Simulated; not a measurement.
# TiO (P-6m2): notebook, part 2 of 2

Earlier steps stand in the parts before.

## 6. Projected density of states, PBEsol+U

File input.yaml:

```yaml
crystal:
  lattice:
    - [3.031, 0.0, 0.0]
    - [-1.5155, 2.6249229989, 0.0]
    - [0.0, 0.0, 3.2377]
  atoms:
    - { symbol: Ti, position: [0.6666666667, 0.3333333333, 0.0] }
    - { symbol: O, position: [0.0, 0.0, 0.5] }
hamiltonian:
  xc: pbesol
  pseudopotentials: { kind: paw }
  hubbard: { sites: [{ species: Ti, l: d, u_eff: 8.0 }] }
kpoints:
  mp_grid: { grid: [10, 10, 8] }
scf:
  occupations: { method: fermi_dirac, width: 0.05 }
  n_extra_bands: 6
output:
  forces: true
  stress: true
  eigenvalues: true
  dos: { projected: true, de: 0.05, nscf_kmesh: { grid: [15, 15, 12] } }
  write_density: true
  write_potential: true
  elf: true
  volumetric_format: npy
```

Potentials or basis: built-in PAW.

On the command line:

```sh
$ dft run input.yaml --threads 2 --pin off --max-ram 5632MiB --backend cpu --events-out ev --progress --plain --runs-dir out
```

The program printed:

```text
Warning: RAYON_NUM_THREADS=2 ignored (pool sized by the plan → 2); use --threads N
Ti: projections on atomic orbitals take those of the free atom [Ne] 3s2 3p6 3d2 4s2, of charge +0.00 (hamiltonian.pseudopotentials.projection_atoms); the dataset's partial waves leave at most 4.1e-7 of an orbital's norm unspanned inside its sphere
O: projections on atomic orbitals take those of the free atom [He] 2s2 2p4, of charge +0.00 (hamiltonian.pseudopotentials.projection_atoms); the dataset's partial waves leave at most 1.9e-8 of an orbital's norm unspanned inside its sphere
scf.n_extra_bands = 6 over 9 filled bands (N_el = 18.0): the run solves 15 bands
Engine: dft, x86_64-unknown-linux-gnu
Pseudopotentials: kind: paw
Pseudopotential: Ti, paw, valence charge 12, recommended cutoff 420 eV (normal), Ti.paw
Pseudopotential: O, paw, valence charge 6, recommended cutoff 420 eV (normal), O.paw
Functional definition: PBEsol
  exchange = pbesol_x
  correlation = pbesol_c
Crystal: 2 atoms, lattice volume = 25.760 Å³
Basis set: ecut = 420 eV, 503 PW (Γ), exchange–correlation on 48×48×48 points (8 copies of the dense FFT grid, shifted against one another)
Bands: 15, of which v1, the nominal top of the filled ones, is band 9 counted from 1 (8 counted from 0)
[... 78 lines left out ...]
  E_smearing   = -0.000000  (= −TS)
  E_closure    = -0.000000  (closes the sum)
  Σ components = -3030.165141   (vs F -3030.165141, Δ=0.00e0)
--- Forces (eV/Å), atoms counted from 1 ---
  atom   1  Ti    -0.00000000    -0.00000000     0.00000000
  atom   2  O      0.00000000     0.00000000     0.00000000
  max |Σ_I F_I| component: 5.55e-17 eV/Å
--- Stress (GPa, compression-positive) ---
        9.324662       0.000000       0.000000
        0.000000       9.324662       0.000000
        0.000000       0.000000     -52.083250
  P = ⅓ Tr σ = -11.1446 GPa (-111.446 kbar)
--- Band table (eV; the first three rows and the last of 70) ---
  k-point 0: bands = ["-46.0292", "-22.7542", "-22.7542", "-21.1026", "-6.8642", "6.7911", "8.1337", "9.2598", "9.2598", "12.1208", "15.0299", "15.0299", "17.0160", "17.0160", "23.9607"]
  k-point 1: bands = ["-46.0308", "-22.7528", "-22.7528", "-21.1298", "-6.7784", "6.1183", "8.5751", "9.2923", "9.2923", "12.6472", "14.9055", "14.9055", "17.0272", "17.0272", "23.5138"]
  k-point 2: bands = ["-46.0383", "-22.7495", "-22.7495", "-21.1925", "-6.5654", "5.0527", "9.2527", "9.3717", "9.3717", "13.9009", "14.6407", "14.6407", "17.0101", "17.0101", "21.7728"]
  k-point 69: bands = ["-45.9544", "-23.0072", "-22.9379", "-21.1650", "-5.6650", "6.7554", "7.2682", "8.0058", "10.9303", "13.5338", "16.1240", "16.3534", "17.2906", "18.1547", "20.5327"]
Occupation matrices written to <dir>
```

dos.tsv:

```text
# E-E_F[eV]	g_bin_mean(E)[states/eV]	N(E)
# format = dft-dos/2
# fermi_ev = 11.667163
# fermi_mp_grid = 15 15 12
# fermi_mp_shift = 0 0 0
# nscf_kmesh_grid = 15 15 12
# nscf_kmesh_shift = 0 0 0
# g_bin_mean(E): the states in a bin one row spacing wide, centred on E, divided by that spacing. States that the method places at a single energy (under output.dos.method: tetrahedron, those of a tetrahedron whose four corners have one energy) are counted whole in the row whose bin holds that energy (on the edge of two bins, in the lower row). The sum of g_bin_mean over a run of rows, times the row spacing, is the number of states from half a spacing under the first of them to half a spacing over the last (a plain sum, not the trapezoid rule).
-58.229094	0.000000e0	0.000000e0
-58.179094	0.000000e0	0.000000e0
-58.129094	0.000000e0	0.000000e0
-58.079094	0.000000e0	0.000000e0
-58.029094	0.000000e0	0.000000e0
-57.979094	0.000000e0	0.000000e0
[... 1414 lines left out ...]
12.770906	0.000000e0	3.000000e1
12.820906	0.000000e0	3.000000e1
```

Wall time 9 s (2 threads of AMD EPYC 7R43 (Zen 3), shared host); peak memory 0.43 GiB.

Results:

```yaml
Free_energy: -3030.1651 eV
Pressure: -11.1 GPa
Band_gap_on_the_k_mesh: 1.14 eV, indirect (least direct gap 2.60 eV)
```

States per cell in windows of 1 eV (zero at the valence-band top; states under -8 eV left out):
| from (eV) | total | Ti 3d | O 2p | Ti 4s | O 2s | Ti 3s |
| --- | --- | --- | --- | --- | --- | --- |
| -8.0 | 0.00 | 0.00 | 0.00 | 0.00 | 0.00 | 0.00 |
| -7.0 | 0.12 | 0.03 | 0.05 | 0.03 | 0.00 | 0.00 |
| -6.0 | 0.52 | 0.12 | 0.30 | 0.08 | 0.00 | 0.01 |
| -5.0 | 1.55 | 0.32 | 1.05 | 0.13 | 0.01 | 0.01 |
| -4.0 | 1.69 | 0.27 | 1.31 | 0.05 | 0.01 | 0.00 |
| -3.0 | 1.77 | 0.28 | 1.42 | 0.02 | 0.01 | 0.00 |
| -2.0 | 1.26 | 0.46 | 0.76 | 0.02 | 0.00 | 0.00 |
| -1.0 | 1.09 | 0.85 | 0.20 | 0.03 | 0.00 | 0.00 |
| 0.0 | 0.01 | 0.00 | 0.00 | 0.00 | 0.00 | 0.00 |
| 1.0 | 0.02 | 0.00 | 0.00 | 0.01 | 0.01 | 0.00 |
| 2.0 | 1.35 | 1.02 | 0.09 | 0.13 | 0.03 | 0.00 |
| 3.0 | 1.19 | 0.91 | 0.11 | 0.11 | 0.04 | 0.00 |
| 4.0 | 1.92 | 1.51 | 0.08 | 0.16 | 0.06 | 0.00 |
| 5.0 | 2.74 | 2.36 | 0.13 | 0.10 | 0.04 | 0.00 |
| 6.0 | 2.48 | 1.63 | 0.27 | 0.31 | 0.00 | 0.01 |
| 7.0 | 0.32 | 0.07 | 0.02 | 0.04 | 0.00 | 0.00 |

Eigenvalues of the final occupation matrices:
```csv
site,spin,trace,eigenvalues
site 1,1,1.21,0.07 0.07 0.07 0.07 0.92
```

Caveat: the pressure holds a Pulay correction of +0.6 GPa for the finite cutoff; the PAW data sets come from PBE, with cores solved anew for the run's functional, which leaves a small shift of forces and pressure. A k mesh can miss the band edges.

## 7. Summary

```tsv
U	gap on the mesh (eV)	pressure (GPa)
Ti d U = 3 eV	0.16	-37.5
Ti d U = 4 eV	0.25	-36.3
Ti d U = 5 eV	0.24	-34.0
Ti d U = 6 eV	0.20	-22.2
Ti d U = 8 eV	1.14	-11.1
```

Alike in all rows: task projected density of states; level PBEsol+U; potentials or basis built-in PAW; no spin polarisation; cell as given; k mesh 10 × 10 × 8; cutoff (eV) 420; smearing fermi-dirac 0.05 eV.

On the cell as given the gap runs from 0.16 eV (PBEsol+U) to 1.14 eV (PBEsol+U).

Caveats: the PAW data sets come from PBE, with cores solved anew for the run's functional, which leaves a small shift of forces and pressure; the pressure on the cell as given is tens of GPa (some runs).

Absolute energies hang on the potentials; compare differences alone.
